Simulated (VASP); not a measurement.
GeS: equation of state with PBE

The system is GeS.

```xyz
4
Lattice="1.9341 -5.5290 0.0000 1.9341 5.5290 0.0000 0.0000 0.0000 3.8618" Properties=species:S:1:pos:R:3 pbc="T T T"
Ge    1.9341    3.9997    0.9654
Ge    1.9341   -3.9997    2.8963
S     1.9341    1.6487    0.9654
S     1.9341   -1.6487    2.8963
```

Measurements of this composition are mostly on another form, of space group No. 62.

```
Program             : VASP 6.6.1
Task                : equation of state
Functional          : PBE
Potentials or basis : VASP PAW PBE potentials, release 64 (Ge_d, S)
Cutoff              : 520 eV
k mesh              : 7 × 7 × 7
Occupations         : fermi-dirac, width 0.05 eV
Spin                : no spin polarisation
```

```yaml
Equilibrium_volume: 21.17 Å³/atom
Bulk_modulus_at_fixed_shape_and_positions: 60 GPa
Pressure_derivative_of_the_bulk_modulus: 4.0
```

Energy against volume, from the lowest point:
```tsv
volume (Å³/atom)	energy (meV/atom)
19.409	31.15
19.822	17.55
20.235	8.08
20.648	2.35
21.061	0.00
21.474	0.72
21.887	4.24
```

All runs of the series together: 25 min on 1 thread of AMD EPYC 7R43 64-Core Processor (Zen 3) (shared host).

Caveat: the cell was scaled at fixed shape and fractional positions, which overstates the stiffness of a crystal with free parameters, most of all of layers and chains.
